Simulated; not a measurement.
TlBr:

```
Tl Br
1.0
     3.98000    0.00000    0.00000
     0.00000    3.98000    0.00000
     0.00000    0.00000    3.98000
Tl Br
1 1
Direct
  0.00000 0.00000 0.00000
  0.50000 0.50000 0.50000
```

Base run:

- Program: an electronic-structure code
- Functional: PBE
- Potentials or basis: all-electron PAW datasets made for the crystal
- Cutoff: 240 eV (chosen from the basis error)
- k mesh: 6 × 6 × 6
- Occupations: fermi-dirac, width 0.05 eV
- Spin: no spin polarisation

Its results: band gap on the k mesh 1.86 eV, direct; pressure 1.2 GPa.

**Question.** The run is repeated on the same cell with these changes: functional from PBE to PBE0; cutoff from 240 eV (chosen from the basis error) to 270 eV (chosen from the basis error). What comes out?

**Answer.** Band gap on the k mesh 3.16 eV, direct; pressure 0.9 GPa.

PBE0 gives the wider gap, since exact exchange removes part of the self-interaction.

Caveats: spin-orbit coupling is left out, which as a rule narrows the gap of such compounds by several tenths of an eV.

A k mesh can miss the band edges.

The runs don't all hold the same shells in valence.

Wall-clock times with 2 atoms in the input: PBE single point, 4.9 s; PBE0 single point, 7 min. They ran on one thread of Intel Xeon at 2.7 GHz. The times give a sense of scale, and aren't a controlled comparison. The hosts were shared with other jobs. The program was a development build.
